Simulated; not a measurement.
A run of the program is set up as follows.

input.yaml

```yaml
crystal:
  lattice:
    - [0.0, 2.7940632177, 2.7940632177]
    - [2.7940632177, 0.0, 2.7940632177]
    - [2.7940632177, 2.7940632177, 0.0]
  atoms:
    - { symbol: Cl, position: [0.5, 0.5, 0.5] }
    - { symbol: Na, position: [0.0, 0.0, 0.0] }
kpoints:
  mp_grid: { grid: [8, 8, 8] }
  band_path:
    path:
      - [0.0, 0.0, 0.0]
      - [0.5, 0.0, 0.5]
      - [0.5, 0.25, 0.75]
      - [0.375, 0.375, 0.75]
      - [0.0, 0.0, 0.0]
      - [0.5, 0.5, 0.5]
      - [0.625, 0.25, 0.625]
      - [0.5, 0.25, 0.75]
    npoints: 8
scf:
  occupations: { method: fermi_dirac, width: 0.05 }
hamiltonian:
  xc: r2scan
  pseudopotentials: { kind: all_electron, lapw: { basis_error: 0.001 } }
output:
  forces: true
  stress: true
  eigenvalues: true
```

Potentials or basis: all-electron LAPW, scalar-relativistic.

Run with:

```sh
$ dft run input.yaml --threads 1 --pin off --max-ram 3072MiB --backend cpu --events-out ev --progress --plain --runs-dir out
```

Task: What does it give for the band gap on the k mesh?

Result: 6.01 eV, direct.

Task: What does it give for the pressure?

Result: 0.3 GPa.

Task: Estimate the band gap along the path.

Result: 6.01 eV, direct.

Levels at the corners of the path, in eV from the valence-band top:
```tsv
point	band 9	band 10	band 11	band 12	band 13	band 14	band 15	band 16
Γ	-13.29	0.00	0.00	0.00	6.01	11.75	11.75	11.75
X	-12.86	-1.76	-0.64	-0.64	8.45	8.60	12.42	15.94
W	-12.85	-1.26	-1.26	-0.79	9.81	10.43	10.43	12.33
K	-12.85	-1.49	-1.17	-0.53	9.00	9.87	11.45	13.71
Γ	-13.29	0.00	0.00	0.00	6.01	11.75	11.75	11.75
L	-12.92	-2.01	-0.29	-0.29	7.97	11.72	11.72	11.85
U	-12.85	-1.49	-1.17	-0.53	9.00	9.87	11.45	13.71
W	-12.85	-1.26	-1.26	-0.79	9.81	10.43	10.43	12.33
```

r2SCAN opens gaps a little over a GGA but as a rule still falls short of measured ones.

A run of the r2SCAN band structure behind this (2 atoms in its input) took 7.4 s on one thread of Arm Neoverse V1, with a peak memory of 0.28 GiB. The host was shared with other jobs. The program was a development build.
